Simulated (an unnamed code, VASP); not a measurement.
**SrCl2 (Fm-3m) in two plane-wave programs**

Aim: how closely do two programs agree when they are given the same cell, functional and k mesh? The cell is taken from a series of runs on this material, whose earlier steps may have relaxed, scaled, displaced or heated it; both programs get it as it stands.

Program: the unnamed code. Level of theory: plane waves, with VASP 6.6.1 beside it; HSE06. Results are calculated unless marked as measured.

## (1) The structure

The structure is cubic, space group Fm-3m (No. 225). Conventional cell: a = 6.908 Å, b = 6.908 Å, c = 6.908 Å, α = 90.00°, β = 90.00°, γ = 90.00°. Nearest to Sr lie 8 Cl at 2.99 Å. Nearest to Cl lie 4 Sr at 2.99 Å. Farther neighbours and most contacts between anions are not listed.

## (2) VASP: single point, HSE06

A single point takes one fixed geometry, so differences don't come from the geometry; what else differs is listed under the comparison.

Lines of VASP's logs that name or quote its potential files are left out.

The run reads the wave functions of an earlier VASP run, which isn't shown here.

INCAR reads:

```
SYSTEM = SrCl2
PREC = Accurate
ENCUT = 400
EDIFF = 1E-06
NELM = 100
ISMEAR = -1
SIGMA = 0.01
LREAL = .FALSE.
ALGO = Normal
LHFCALC = .TRUE.
AEXX = 0.25
GGA = PE
HFSCREEN = 0.208
LASPH = .TRUE.
NBANDS = 18
PRECFOCK = Fast
LORBIT = 11
LWAVE = .FALSE.
LCHARG = .FALSE.
KPAR = 8
ISIF = 2
```

POSCAR reads:

```
SrCl2
1.0
    0.0000000000      3.4539397246      3.4539397246
    3.4539397246      0.0000000000      3.4539397246
    3.4539397246      3.4539397246      0.0000000000
Sr Cl
1 2
Direct
    0.0000000000      0.0000000000      0.0000000000
    0.7500000000      0.7500000000      0.7500000000
    0.2500000000      0.2500000000      0.2500000000
```

KPOINTS reads:

```
Automatic mesh
0
Gamma
5 5 5
0 0 0
```

PAW data sets: Sr_sv and Cl (PBE family, release 64).

Started as:

```bash
> mpirun -np 8 vasp_std
```

Numbers of over 12 decimals in the logs are rounded to 6 here.

The log of the run:

```text
[banner, memory and clock lines left out]
running    8 mpi-ranks, on    1 nodes
 distrk:  each k-point on    1 cores,    8 groups
 distr:  one band on    1 cores,    1 groups

 POSCAR found type information on POSCAR SrCl
 POSCAR found :  2 types and       3 ions
|                                                                             |
|           W    W    AA    RRRRR   N    N  II  N    N   GGGG   !!!           |
|           W    W   A  A   R    R  NN   N  II  NN   N  G    G  !!!           |
|           W    W  A    A  R    R  N N  N  II  N N  N  G       !!!           |
|           W WW W  AAAAAA  RRRRR   N  N N  II  N  N N  G  GGG   !            |
|           WW  WW  A    A  R   R   N   NN  II  N   NN  G    G                |
|           W    W  A    A  R    R  N    N  II  N    N   GGGG   !!!           |
|                                                                             |
|     For optimal performance we recommend to set                             |
|       NCORE = 2 up to number-of-cores-per-socket                            |
|     NCORE specifies how many cores store one orbital (NPAR=cpu/NCORE).      |
|     This setting can greatly improve the performance of VASP for DFT.       |
|     The default, NCORE=1 might be grossly inefficient on modern             |
|     multi-core architectures or massively parallel machines. Do your        |
|     Unfortunately you need to use the default for GW and RPA                |
|     calculations (for HF NCORE is supported but not extensively tested      |
|     yet).                                                                   |
|                                                                             |

 LDA part: xc-table for (Slater+PW92), standard interpolation
 found WAVECAR, reading the header
 POSCAR, INCAR and KPOINTS ok, starting setup
 FFT: planning ... GRIDC
 FFT: planning ... GRID_SOFT
 FFT: planning ... GRID
 reading WAVECAR
 the WAVECAR file was read successfully
 initial charge from wavefunction
 entering main loop
       N       E                     dE             d eps       ncg     rms          rms(c)
DAV:   1    -0.147877358227E+02   -0.14788E+02   -0.26277E-01   444   0.385E+00    0.172E+00
DAV:   2    -0.147907518023E+02   -0.30160E-02   -0.16009E-02   490   0.930E-01    0.122E+00
DAV:   3    -0.147899913964E+02    0.76041E-03   -0.11415E-03   456   0.272E-01    0.675E-01
DAV:   4    -0.147897833585E+02    0.20804E-03   -0.45540E-04   400   0.159E-01    0.360E-01
DAV:   5    -0.147897344196E+02    0.48939E-04   -0.13150E-04   570   0.756E-02    0.197E-01
DAV:   6    -0.147897186923E+02    0.15727E-04   -0.25340E-05   622   0.365E-02    0.109E-01
DAV:   7    -0.147897133938E+02    0.52985E-05   -0.56940E-06   498   0.197E-02    0.615E-02
DAV:   8    -0.147897117134E+02    0.16804E-05   -0.24539E-06   486   0.120E-02    0.351E-02
DAV:   9    -0.147897112461E+02    0.46727E-06   -0.71105E-07   408   0.709E-03
   1 F= -.14789711E+02 E0= -.14789711E+02  d E =-.264249E-13
```

Hardware: 8 MPI ranks of Intel Xeon Platinum 8488C (Sapphire Rapids), shared host.

From OUTCAR (step 2):

```text
ion  position               nearest neighbor table
   1  0.000  0.000  0.000-   2 2.99   3 2.99   2 2.99   2 2.99   2 2.99   3 2.99   3 2.99   3 2.99

  LATTYP: Found a face centered cubic cell.
 ALAT       =     6.9078794492

 Subroutine GETGRP returns: Found 48 space group operations
 (whereof 48 operations were pure point group operations)

The static configuration has the point symmetry O_h .

 Found     10 irreducible k-points:

   k-points           NKPTS =     10   k-points in BZ     NKDIM =    125   number of bands    NBANDS=     18

   dimension x,y,z NGX =    32 NGY =   32 NGZ =   32
   dimension x,y,z NGXF=    64 NGYF=   64 NGZF=   64

   ENCUT  =  400.0 eV  29.40 Ry    5.42 a.u.   7.97  7.97  7.97*2*pi/ulx,y,z

   NELECT =      24.0000    total number of electrons

 k-points in reciprocal lattice and weights: Automatic mesh
   0.00000000  0.00000000  0.00000000       0.008
   0.20000000  0.00000000  0.00000000       0.064
   0.40000000  0.00000000  0.00000000       0.064
   0.20000000  0.20000000  0.00000000       0.048
   0.40000000  0.20000000  0.00000000       0.192
  -0.40000000  0.20000000  0.00000000       0.192
  -0.20000000  0.20000000  0.00000000       0.096
   0.40000000  0.40000000  0.00000000       0.048
  -0.40000000  0.40000000  0.00000000       0.096
  -0.40000000  0.40000000  0.20000000       0.192

  exchange ACFDT corr.  =         0.00000000  see jH, gK, PRB 81, 115126

 average (electrostatic) potential at core
       1 -34.1390       2 -89.0841       3 -89.0841

 E-fermi :  -0.3650

 k-point     1 :       0.0000    0.0000    0.0000
  band No.  band energies     occupation
    ...
      8      -2.9652      2.00000
      9      -2.9652      2.00000
     10      -0.9503      2.00000
     11      -0.9503      2.00000
     12      -0.9503      2.00000
     13       6.1606      0.00000
     14       6.9318      0.00000
     15       6.9318      0.00000
     16       9.8586      0.00000
     17       9.8586      0.00000
    ...

 k-point     2 :       0.2000    0.0000    0.0000
  band No.  band energies     occupation
    ...
      8      -2.8024      2.00000
      9      -2.6721      2.00000
     10      -1.3963      2.00000
     11      -1.1797      2.00000
     12      -1.1797      2.00000
     13       6.9820      0.00000
     14       7.2520      0.00000
     15       7.2520      0.00000
     16       8.8073      0.00000
     17       9.7511      0.00000
    ...

 k-point     3 :       0.4000    0.0000    0.0000
  band No.  band energies     occupation
    ...
      8      -2.4304      2.00000
      9      -2.2426      2.00000
     10      -1.9922      2.00000
     11      -1.6329      2.00000
     12      -1.6329      2.00000
     13       7.6111      0.00000
     14       7.6111      0.00000
     15       7.9501      0.00000
     16       9.3393      0.00000
     17       9.7409      0.00000
    ...

  Total        0.8976750      0.8976750      0.8976750     -0.0000000     -0.0000000      0.0000000
  in kB       17.4524127     17.4524127     17.4524127     -0.0000000     -0.0000000      0.0000000
  external PRESSURE =      17.4524127 kB  Pullay stress =       0.0000000 kB

  energy-cutoff  :      400.00
  volume of cell :       82.41
      direct lattice vectors                 reciprocal lattice vectors
     0.000000000  3.453939725  3.453939725    -0.144762225  0.144762225  0.144762225
     3.453939725  0.000000000  3.453939725     0.144762225 -0.144762225  0.144762225
     3.453939725  3.453939725  0.000000000     0.144762225  0.144762225 -0.144762225

 POSITION                                       TOTAL-FORCE (eV/Angst)
 -----------------------------------------------------------------------------------
      0.00000      0.00000      0.00000        -0.000000     -0.000000      0.000000
      5.18091      5.18091      5.18091        -0.000000     -0.000000     -0.000000
      1.72697      1.72697      1.72697         0.000000      0.000000      0.000000
 -----------------------------------------------------------------------------------
    total drift:                                0.000000      0.000000     -0.000000

  FREE ENERGIE OF THE ION-ELECTRON SYSTEM (eV)
  ---------------------------------------------------
  free  energy   TOTEN  =       -14.7897112461 eV

  energy  without entropy=      -14.7897112461  energy(sigma->0) =      -14.78971125

 total charge
# of ion       s       p       d       tot
------------------------------------------
    1        1.996   5.818   0.141   7.956
    2        1.586   3.611   0.000   5.197
    3        1.586   3.611   0.000   5.197
--------------------------------------------------
tot          5.168  13.040   0.141  18.350

[... 3 further parts left out ...]
```

The run ends at a pressure of 1.75 GPa.

## (3) the unnamed code: single point, HSE06

The unnamed code runs on its PAW soft_1 files.

The same cell, functional, mesh and smearing now go to the unnamed code.

input.yaml reads:

```yaml
crystal:
  lattice:
    - [0.0, 3.4539397246, 3.4539397246]
    - [3.4539397246, 0.0, 3.4539397246]
    - [3.4539397246, 3.4539397246, 0.0]
  atoms:
    - { symbol: Sr, position: [0.0, 0.0, 0.0] }
    - { symbol: Cl, position: [0.75, 0.75, 0.75] }
    - { symbol: Cl, position: [0.25, 0.25, 0.25] }
basis:
  ecutwfc: 420
  xc_grid: 2
hamiltonian:
  xc: hse06
  pseudopotentials: { kind: paw, paw: { folder: soft_1 } }
kpoints:
  mp_grid: { grid: [5, 5, 5] }
scf:
  occupations: { method: fermi_dirac, width: 0.01 }
  max_iter: 150
output:
  forces: true
  stress: true
checkpoint:
  write: "../hse06.run"
  compress: false
  write_wavefunctions: false
  write_every: 100000
```

Started as:

```bash
> dft run input.yaml --threads 4 --pin off --max-ram 15073MiB --backend cpu --events-out ev --progress --plain --runs-dir out
```

The log of the run:

```text
Warning: output.stress: scf.convergence.dr2_threshold = 1e-7 eV (the SCF's general default) is looser than the 3e-10 eV advised for a printed stress (1e-10 eV for each atom of the cell: 3). What an SCF threshold leaves in a stress goes as its square root, and in the free energy as the threshold itself, and one threshold admits the most on a small cell: [figures from the program's tests cut] Set scf.convergence.dr2_threshold to 3e-10 eV or tighter. The threshold is an SCF's pass mark: one that does not reach it within its budget of iterations ends unconverged, or closes short of it on a stop that the run arms, and scf.convergence.dr2_threshold's page says what that costs each kind of run
Warning: output.stress: scf.exx.energy_threshold = 1e-6 eV is looser than the 3e-8 eV advised for a stress under a hybrid functional (1e-8 eV for each atom of the cell: 3). Every SCF of the exchange loop can meet its threshold on dr2 while the loop round them stops early: no threshold on dr2 bounds what that leaves in the stress. Set scf.exx.energy_threshold to 3e-8 eV or tighter. The threshold is the loop's pass mark: a loop that does not reach it within its budget of cycles ends unconverged, and scf.exx.energy_threshold's page has the law
Engine: dft, aarch64-unknown-linux-gnu
Pseudopotentials: kind: paw
Pseudopotential: Sr, paw, valence charge 10, recommended cutoff 420 eV (normal), soft_1/Sr.paw
Pseudopotential: Cl, paw, valence charge 7, recommended cutoff 420 eV (normal), soft_1/Cl.paw
Functional definition: HSE06
  parameter a = 0.25
  parameter omega = 0.11/bohr
  exchange = pbe_x - a*pbe_x_sr(omega) + a*exact_x_sr(omega)
  correlation = pbe_c
Crystal: 3 atoms, lattice volume = 82.409 Å³
Basis set: ecut = 420 eV, 1639 PW (Γ), exchange–correlation on 72×72×72 points (8 copies of the dense FFT grid, shifted against one another)
Bands: 16, of which v1, the nominal top of the filled ones, is band 12 counted from 1 (11 counted from 0)
Symmetry: 48 space group operations
Space group: Fm-3m (ITA 225), of the structure as read, at distance tolerance 4.4e-5 Å
k-points: 10 of 125
Non-local potential: Sr, projectors of the file, l = 0: 3, l = 1: 2, l = 2: 2
Non-local potential: Cl, projectors of the file, l = 0: 2, l = 1: 2, l = 2: 1
PAW form: soft (Blöchl's): semilocal exchange-correlation on the pseudo side does not see the compensation charge
PAW frozen core: Sr, regenerated for the run's functional, and the local potential with it (the file was generated under x = pbe(κ = 0.804, μ = 0.219515), c = pbe(β = 0.066725))
PAW frozen core: Cl, regenerated for the run's functional, and the local potential with it (the file was generated under x = pbe(κ = 0.804, μ = 0.219515), c = pbe(β = 0.066725))
PAW one-centre angular grid: Sr, 110 points (default); XC on 64 Gauss nodes
PAW one-centre angular grid: Cl, 110 points (default); XC on 64 Gauss nodes
Initial density: superposition of atomic densities (chi_scale 0.1, normalization cell, long waves kept (reshape's long-wave potential 0.00 eV rms))
Initial wavefunctions: pseudopotential atomic-orbital guess
Functional: x = pbe(κ = 0.804, μ = 0.219515), c = pbe(β = 0.066725), warm-up for x = pbe(κ = 0.804, μ = 0.219515) + 0.25 (exact − pbe) at short range (hse, ω = 0.207870 Å⁻¹), c = pbe(β = 0.066725); HSE06 as pw.x's `hse` composes it (authors' and Libxc's form: `xc: wpbeh`)
SCF iter   1: F=—  HF=-5711.709262 eV  |F-HF|=—  |Δ(HF+E_count)|=         —  Δρ=3.95e-2  dr2=2.46e0  ethr=1.00e-1  ⟨swp⟩=6.7  Hψ=545  notcnv=0
preconditioner: auto → none  [insulator: Δε(μ)=4.340 eV  Ē_g=13.612 eV  σ=0.010 eV  W_gap=1.00  n_scr=14 (ndim 8)  ℏωp=19.2 eV  f_vac=0.010  D(μ)=0.00/eV (n_scr^D=0)]
iter 2 solved again at ethr=7.87e-4 eV; its pass at ethr=1.02e-2 eV (dr2=1.89e-1 eV) is discarded
SCF iter   2: F=—  HF=-5710.746906 eV  |F-HF|=—  |Δ(HF+E_count)|=   9.62e-1  Δρ=1.19e-2  dr2=1.85e-1  ethr=7.87e-4  ⟨swp⟩=3.4  Hψ=839  notcnv=0  defer=2
SCF iter   3: F=—  HF=-5710.711096 eV  |F-HF|=—  |Δ(HF+E_count)|=   3.58e-2  Δρ=4.52e-3  dr2=1.72e-2  ethr=7.71e-4  ⟨swp⟩=3.3  Hψ=390  notcnv=0  defer=2
SCF iter   4: F=-5710.719369 eV  HF=-5710.718313 eV  |F-HF|=1.06e-3  |Δ(HF+E_count)|=   7.22e-3  Δρ=1.68e-3  dr2=1.35e-3  ethr=7.18e-5  ⟨swp⟩=4.6  Hψ=457  notcnv=0  defer=4
SCF 1 stopped early in 4 iterations: F = -5710.719369 eV  dr2 = 1.35e-3
  greatest PAW one-centre occupation: 0.987 electrons in one spin orbital (limit 2), on the Sr atom at site 0 (counted from 0), in its partial waves of l = 0
Initial density: handed on by an earlier stage of this run
Initial wavefunctions: those handed on with the density
Functional: x = pbe(κ = 0.804, μ = 0.219515) + 0.25 (exact − pbe) at short range (hse, ω = 0.207870 Å⁻¹), c = pbe(β = 0.066725); HSE06 as pw.x's `hse` composes it (authors' and Libxc's form: `xc: wpbeh`)
Exchange kernel: α = 0.2500, screened, ω = 0.2079 Å⁻¹, Wigner–Seitz truncation, v(0) = 1046.7021 eV·Å³, q-mesh 5×5×5, nearest image of the exchange supercell L = 24.42 Å, pair-density grid 18×18×18, without the augmentation charges, whose exchange is taken in its separable form by FFT convolution over the k-point mesh (sized by the pseudopotential files, 27×27×27 at the most), smooth part of the exact exchange by density-matrix convolution
Frozen-core exchange: fock
SCF iter   1: F=—  HF=-5714.932095 eV  |F-HF|=—  |Δ(HF+E_count)|=         —  Δρ=3.95e-3  dr2=1.12e-2  ethr=5.61e-5  ⟨swp⟩=6.0  Hψ=632  notcnv=0
preconditioner: auto → none  [insulator: Δε(μ)=6.794 eV  Ē_g=16.118 eV  σ=0.010 eV  W_gap=1.00  n_scr=14 (ndim 8)  ℏωp=19.2 eV  f_vac=0.075  D(μ)=0.00/eV (n_scr^D=0)]
SCF iter   2: F=—  HF=-5714.930110 eV  |F-HF|=—  |Δ(HF+E_count)|=   1.99e-3  Δρ=1.72e-3  dr2=1.98e-3  ethr=4.23e-5  ⟨swp⟩=3.7  Hψ=376  notcnv=0  defer=12
SCF iter   3: F=—  HF=-5714.934501 eV  |F-HF|=—  |Δ(HF+E_count)|=   4.39e-3  Δρ=3.74e-4  dr2=1.00e-4  ethr=6.88e-6  ⟨swp⟩=4.3  Hψ=494  notcnv=0
SCF iter   4: F=—  HF=-5714.934481 eV  |F-HF|=—  |Δ(HF+E_count)|=   2.03e-5  Δρ=8.59e-5  dr2=7.20e-6  ethr=3.60e-7  ⟨swp⟩=2.8  Hψ=298  notcnv=0
SCF iter   5: F=-5714.934533 eV  HF=-5714.934532 eV  |F-HF|=1.44e-6  |Δ(HF+E_count)|=   5.12e-5  Δρ=3.67e-5  dr2=8.21e-7  ethr=1.48e-8  ⟨swp⟩=4.1  Hψ=459  notcnv=0
SCF 2 stopped early in 5 iterations: F = -5714.934533 eV  dr2 = 8.21e-7
  greatest PAW one-centre occupation: 0.988 electrons in one spin orbital (limit 2), on the Sr atom at site 0 (counted from 0), in its partial waves of l = 0
hybrid outer 1: dexx = +4.838e-3 eV, tail = 7.08e-6 eV
Exchange kernel: α = 0.2500, screened, ω = 0.2079 Å⁻¹, Wigner–Seitz truncation, v(0) = 1046.7021 eV·Å³, q-mesh 5×5×5, nearest image of the exchange supercell L = 24.42 Å, pair-density grid 18×18×18, without the augmentation charges, whose exchange is taken in its separable form by FFT convolution over the k-point mesh (sized by the pseudopotential files, 27×27×27 at the most), smooth part of the exact exchange by density-matrix convolution
Frozen-core exchange: fock
SCF iter   1: F=—  HF=-5714.934528 eV  |F-HF|=—  |Δ(HF+E_count)|=         —  Δρ=2.56e-5  dr2=1.69e-7  ethr=1.48e-7  ⟨swp⟩=5.9  Hψ=432  notcnv=0
preconditioner: auto → none  [insulator: Δε(μ)=6.818 eV  Ē_g=16.118 eV  σ=0.010 eV  W_gap=1.00  n_scr=14 (ndim 8)  ℏωp=19.2 eV  f_vac=0.093  D(μ)=0.00/eV (n_scr^D=0)]
SCF iter   2: F=—  HF=-5714.934528 eV  |F-HF|=—  |Δ(HF+E_count)|=   2.31e-9  Δρ=1.15e-5  dr2=3.28e-8  ethr=6.06e-10  ⟨swp⟩=3.2  Hψ=392  notcnv=0
SCF iter   3: F=-5714.934528 eV  HF=-5714.934528 eV  |F-HF|=3.01e-9  |Δ(HF+E_count)|=   1.16e-9  Δρ=3.42e-6  dr2=8.86e-9  ethr=1.25e-10  ⟨swp⟩=3.0  Hψ=335  notcnv=0
SCF 3 converged in 3 iterations: F = -5714.934528 eV  dr2 = 8.86e-9
  Residual-converged pass: ⟨swp⟩=3.6  Hψ=394  notcnv=0  max |occ|·‖R‖ = 2.4e-6 eV (tolerance 2.4e-6 eV)  dr2=8.88e-9  dr2_onsite=1.65e-9  max |Δocc| = 0.0e0
hybrid outer 2: dexx = +7.527e-8 eV, tail = 2.31e-8 eV, Δε = 8.65e-4 eV (about 5.47e-5 eV left of the loop's levels)
hybrid SCF converged: 2 outer / 8 inner (+4 warm-up), last move |dexx| = 7.53e-8 eV, tail = 2.31e-8 eV
Stability not checked: this state was not tested for a lower state beside it, because the functional holds exact exchange (a hybrid, or Hartree-Fock), whose exchange loop this test does not read (fock_operator; see scf.lower_state_search)
Free energy (F): -5714.934528 eV
Frozen-core exchange: fock
Harris-Foulkes:  -5714.934528 eV  (|F-HF|=3.01e-9)
Internal energy: -5714.934528 eV  (E = F + TS)
E sigma→0 (E₀):  -5714.934528 eV
Fermi energy:    5.816464 eV
--- Per-component energies (eV) ---
  E_band       = -176.891940
  E_kinetic    = 540.721123
  E_local      = -1170.402817  (includes V_loc(G=0)·N_el)
  E_nonlocal   = 294.624888
  E_hartree    = 317.523274
  E_xc         = -314.209252
  E_vxc        = -312.484116  (∫ρ·V_xc dr)
  E_exx        = -54.395184  (= α·E_x^exact, valence–valence)
  E_paw        = -4036.694937  (= ΣΔE_a)
  E_vpaw       = -55.606174  (= ΣTr[D̂ρ^β])
  E_aug_tail   = 0.000202  (compensation charges beyond the density's cutoff)
  E_ewald      = -1291.507506
  E_core_change = -0.594319  (= ΣΔE_core)
  E_smearing   = -0.000000  (= −TS)
  E_closure    = -0.000002  (closes the sum)
  Σ components = -5714.934528   (vs F -5714.934528, Δ=1.82e-12)
--- Forces (eV/Å), atoms counted from 1 ---
  atom   1  Sr    -0.00000000     0.00000000     0.00000000
  atom   2  Cl    -0.00000000     0.00000000    -0.00000000
  atom   3  Cl     0.00000000     0.00000000    -0.00000000
  max |Σ_I F_I| component: 2.02e-18 eV/Å
--- Stress (GPa, compression-positive) ---
        1.687623      -0.000000      -0.000000
        0.000000       1.687623       0.000000
        0.000000       0.000000       1.687623
  P = ⅓ Tr σ = 1.6876 GPa (16.876 kbar)
--- Band table (eV; the first three rows and the last of 10) ---
  k-point 0: bands = [... 8 lower, 0.0862, 2.0967, 2.0967, 2.0967, 9.2131, 9.9941]
  k-point 1: bands = [... 8 lower, 0.3787, 1.6520, 1.8688, 1.8688, 10.0348, 10.3144]
  k-point 2: bands = [... 8 lower, 0.8076, 1.0570, 1.4169, 1.4169, 10.6770, 10.6770]
  k-point 9: bands = [... 8 lower, 0.8512, 1.3563, 2.0472, 2.1987, 9.9868, 11.0155]
  guard bands above this table: 2 of the run's 16 bands. The solve was not asked for them (output.publish_guard_bands: true or output.eigenvalues: true publishes all)
```

Wall time 8.6 s (4 threads of Arm Neoverse V1, shared host); peak memory 1.1 GiB.

In the SCF lines HF is the Harris–Foulkes energy and dr2 the Hartree energy of the density residual, in eV; the loop may stop once dr2 is under the threshold and the program's other checks hold. Hψ counts applications of the Hamiltonian.

The run ends at a pressure of 1.69 GPa.

## (4) Comparison

Known differences besides the potentials themselves: exact exchange at q = 0 is treated differently, which shows on coarse meshes; VASP keeps PBE cores, the unnamed code makes them for the functional; the cutoff is 420 eV in the unnamed code and 400 eV in VASP; VASP takes a coarser grid for exact exchange (PRECFOCK = Fast). Total energies have different zeros and are not compared.

Both answers:

```csv
quantity,unnamed code,VASP,difference
pressure (GPa),1.69,1.75,-0.06
gap on the k mesh (eV),6.818,6.809,+0.009
```

A gap on the mesh is an upper bound, since the band edges may lie between its points.

## (5) Results

```
difference in gap on the k mesh (single point, HSE06) : 0.0086 eV
```

What this shows: The difference in gap on the k mesh is 0.0086 eV (single point, HSE06), within the 0.08 eV picked in this series as the mark of a large difference. How closely two codes agree says nothing of how well the functional describes the real material.

[Lines on the potential files, build, host, timing and source positions are cut from VASP's logs without a mark.]

[Logs are printed without paths, hosts, clocks, repeated set-up lines and the standing remarks that a program may print on its own settings, such as how far it seeks lower states.]

[Hosts, paths, dates, database ids (printed as entryN), source tags and the programs' standing remarks are cut or masked in the printed files.]

[VASP runs that did not converge can be left out without a line of their own.]
